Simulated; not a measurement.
Cell and atoms are relaxed with the symmetry kept. Start:

```yaml
crystal:
  lattice:
    - [0.00000, 3.34350, 3.34350]
    - [3.34350, 0.00000, 3.34350]
    - [3.34350, 3.34350, 0.00000]
  atoms:
    - { symbol: Li, position: [0.50000, 0.50000, 0.50000] }
    - { symbol: Li, position: [0.25000, 0.25000, 0.25000] }
    - { symbol: Li, position: [0.75000, 0.75000, 0.75000] }
    - { symbol: Pb, position: [0.00000, 0.00000, 0.00000] }
```

Level of theory: DFT PBE, scalar-relativistic, plane waves, PAW.

Settings: cutoff 420 eV, Γ-centred mesh 12×12×12 on the computed 4-atom cell, Gaussian smearing of 0.10 eV; no spin polarisation.

**Question.** What does it relax to?

**Answer.** The volume increases by 0.12 Å³/atom to 18.81 Å³/atom, and the energy changes by under 0.1 meV/atom. Final structure:
```cif
data_structure
_symmetry_space_group_name_H-M 'Fm-3m'
_symmetry_Int_Tables_number 225
_cell_length_a 6.7017
_cell_length_b 6.7017
_cell_length_c 6.7017
_cell_angle_alpha 90.000
_cell_angle_beta 90.000
_cell_angle_gamma 90.000
_cell_volume 300.99
loop_
_atom_site_label
_atom_site_type_symbol
_atom_site_symmetry_multiplicity
_atom_site_Wyckoff_symbol
_atom_site_fract_x
_atom_site_fract_y
_atom_site_fract_z
_atom_site_occupancy
Li1 Li 4 b 0.50000 0.00000 0.00000 1
Li2 Li 8 c 0.25000 0.75000 0.75000 1
Pb1 Pb 4 a 0.00000 0.00000 0.00000 1
```

Spin–orbit coupling is left out, which can shift energies with elements as heavy as these.

Timing: a run of the PBE cell relaxation behind this (4 atoms in its input) took 17 s of wall time on one thread of Arm Neoverse V1. The command was `dft run input.yaml --threads 1 --pin off --max-ram 2560MiB --backend cpu --events-out ev --progress --plain --runs-dir out`. The host was shared, and the program was a development build.
